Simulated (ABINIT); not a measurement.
Cu3Pt:

```
CELL_PARAMETERS angstrom
3.71000 0.00000 0.00000
0.00000 3.71000 0.00000
0.00000 0.00000 3.71000
ATOMIC_POSITIONS crystal
Pt 0.00000 0.00000 0.00000
Cu 0.50000 0.50000 0.00000
Cu 0.50000 0.00000 0.50000
Cu 0.00000 0.50000 0.50000
```

Base run:

```yaml
Program: ABINIT 10.8.3 (patched build)
Functional: PBEsol
Potentials_or_basis: PseudoDojo NC SR PBEsol v0.4.1 standard
Cutoff: 1143 eV
k_mesh: 5 × 5 × 5
Occupations: fermi-dirac, width 0.05 eV
Spin: no spin polarisation
```

Its results: band gap on the k mesh none (metal or under the smearing width); pressure -7.7 GPa.

The run is repeated on the same cell with these changes: functional from PBEsol to LDA; potentials or basis from PseudoDojo NC SR PBEsol v0.4.1 standard to PseudoDojo NC SR LDA v0.4.1 standard; cutoff from 1143 eV to 1252 eV. What comes out?

Band gap on the k mesh none (metal or under the smearing width); pressure -12.4 GPa.

Not every run made on this cell is shown here.

Wall time of the runs with 4 atoms in the input: LDA single point, 44 s on 4 MPI ranks of Arm Neoverse V1; PBEsol single point, 55 s on 4 MPI ranks of AMD EPYC 7R43 (Zen 3). Each time covers all that its run computed. The hosts were shared, so the times are rough.
